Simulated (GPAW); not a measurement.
Wanted: an ASE script for a GPAW 26.7.0 run.

```yaml
Task: band structure
Functional: PBE
Potentials_or_basis: GPAW PAW data sets (gpaw-data 1.2.1)
Cutoff: 800 eV
Basis: pw
k_mesh: 4 × 4 × 4
Occupations: fermi-dirac, width 0.05 eV
Spin: no spin polarisation
Maxiter: 150
Band_path: GLB1,BZGX,QFP1Z,LP
Band_points: 80
```

LiTaO3:

```
CELL_PARAMETERS angstrom
2.57700 1.48783 4.59433
-2.57700 1.48783 4.59433
0.00000 -2.97566 4.59433
ATOMIC_POSITIONS crystal
Ta 0.49910 0.49910 0.49910
Ta 0.99910 0.99910 0.99910
O 0.13630 0.77357 0.38073
O 0.77357 0.38073 0.13630
O 0.38073 0.13630 0.77357
O 0.88073 0.27357 0.63630
O 0.63630 0.88073 0.27357
O 0.27357 0.63630 0.88073
Li 0.21920 0.21920 0.21920
Li 0.71920 0.71920 0.71920
```

The input as run:

run.py

```python
from ase import Atoms
from ase.dft.bandgap import bandgap
from ase.io import write
from ase.units import GPa
from gpaw import GPAW, PW

atoms = Atoms(['Ta', 'Ta', 'O', 'O', 'O', 'O', 'O', 'O', 'Li', 'Li'],
              cell=[[2.577, 1.4878316437, 4.5943333333],
                    [-2.577, 1.4878316437, 4.5943333333],
                    [0.0, -2.9756632874, 4.5943333333]],
              scaled_positions=[[0.4991, 0.4991, 0.4991],
                                [0.9991, 0.9991, 0.9991],
                                [0.1363, 0.77357, 0.38073],
                                [0.77357, 0.38073, 0.1363],
                                [0.38073, 0.1363, 0.77357],
                                [0.88073, 0.27357, 0.6363],
                                [0.6363, 0.88073, 0.27357],
                                [0.27357, 0.6363, 0.88073],
                                [0.2192, 0.2192, 0.2192],
                                [0.7192, 0.7192, 0.7192]],
              pbc=True)

calc = GPAW(mode=PW(800),
            xc='PBE',
            kpts={'size': (4, 4, 4), 'gamma': True},
            occupations={'name': 'fermi-dirac', 'width': 0.05},
            nbands=57,
            convergence={'density': 1e-05, 'energy': 1e-05},
            maxiter=150,
            txt='gpaw.txt')
atoms.calc = calc
energy = atoms.get_potential_energy()
forces = atoms.get_forces()
stress = atoms.get_stress()
calc.write('gs.gpw')
write('result.traj', atoms)
print(f'Energy: {energy:.6f} eV')
print('Forces (eV/A):')
print(forces.round(4))
print('Stress (GPa):', (stress / GPa).round(3))
print('Fermi level:', round(calc.get_fermi_level(), 4), 'eV')
print(f'Gap: {bandgap(calc)[0]:.4f} eV, direct: {bandgap(calc, direct=True)[0]:.4f} eV')

path = atoms.cell.bandpath('GLB1,BZGX,QFP1Z,LP', npoints=80, eps=1e-4)
bs_calc = calc.fixed_density(kpts=path, symmetry='off', nbands=82,
                             convergence={'bands': 'CBM+6.0', 'eigenstates': 1e-6}, txt='bands.txt')
bs = bs_calc.band_structure()
bs.write('bs.json')
print(f'Gap on the path: {bandgap(bs_calc)[0]:.4f} eV')
```

Potentials or basis: GPAW PAW data sets (gpaw-data 1.2.1), pw.

Launch:

```sh
$ OMP_NUM_THREADS=1 python run.py
```

It gave:

| Property | Result |
| --- | --- |
| Pressure | 6.6 GPa |
| Largest force | 0.301 eV/Å |
| Band gap on the k mesh | 3.89 eV, direct |
| Band gap along the path | 3.87 eV, indirect (least direct gap 3.89 eV) |

Caveat: spin-orbit coupling is left out, which moves the levels of the heavy elements.

It took 3.7 min on 1 thread of Intel(R) Xeon(R) 6975P-C (Granite Rapids), on a shared host, peak memory 1.1 GiB.
